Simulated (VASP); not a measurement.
KCaF3:

```
Ca K F
1.0
     4.16047    0.00000    0.00000
     0.00000    4.16047    0.00000
     0.00000    0.00000    4.16047
Ca K F
1 1 3
Direct
  0.00000 0.00000 0.00000
  0.50000 0.50000 0.50000
  0.50000 0.00000 0.00000
  0.00000 0.00000 0.50000
  0.00000 0.50000 0.00000
```

The cell comes from a database or a generator and needn't be the stable form of this composition.

The cell isn't the ideal one: volume scaled by 0.8.

```yaml
Program: VASP 6.6.1
Task: relaxation of cell and atoms
Functional: LDA
Potentials_or_basis: VASP PAW LDA potentials, release 64 (Ca_sv, K_sv, F)
Cutoff: 600 eV
k_mesh: 6 × 6 × 6
Occupations: tetrahedron
Spin: no spin polarisation
```

At the start: pressure 9.9 GPa; volume 14.40 Å³/atom.

How do energy, volume and symmetry change on relaxing?

Over 3 steps the energy falls by 50.8 meV/atom and the volume is 16.24 Å³/atom (+12.8 %); space group Pm-3m (No. 221, to 0.05 Å).

The path:
| step | energy change (eV) | largest force (eV/Å) | pressure (GPa) | volume (Å³) |
| --- | --- | --- | --- | --- |
| 1 | 0.0000 | 0.0000 | 9.91 | 72.02 |
| 2 | -0.2537 | 0.0000 | -0.36 | 81.71 |
| 3 | -0.2542 | 0.0000 | 0.01 | 81.21 |

Final structure:
```cif
data_structure
_symmetry_space_group_name_H-M 'P 1'
_symmetry_Int_Tables_number 1
_cell_length_a 4.3304
_cell_length_b 4.3304
_cell_length_c 4.3304
_cell_angle_alpha 90.000
_cell_angle_beta 90.000
_cell_angle_gamma 90.000
_cell_volume 81.21
loop_
_atom_site_label
_atom_site_type_symbol
_atom_site_fract_x
_atom_site_fract_y
_atom_site_fract_z
_atom_site_occupancy
Ca1 Ca 0.00000 0.00000 0.00000 1
K1 K 0.50000 0.50000 0.50000 1
F1 F 0.50000 0.00000 0.00000 1
F2 F 0.00000 0.00000 0.50000 1
F3 F 0.00000 0.50000 0.00000 1
```

The LDA cell relaxation behind this (5 atoms in its input) took 91 s on one MPI rank of Intel Xeon Platinum 8488C (Sapphire Rapids). Command: `mpirun -np 1 vasp_std > vasp.out`. The host was shared with other jobs, which can slow a run.
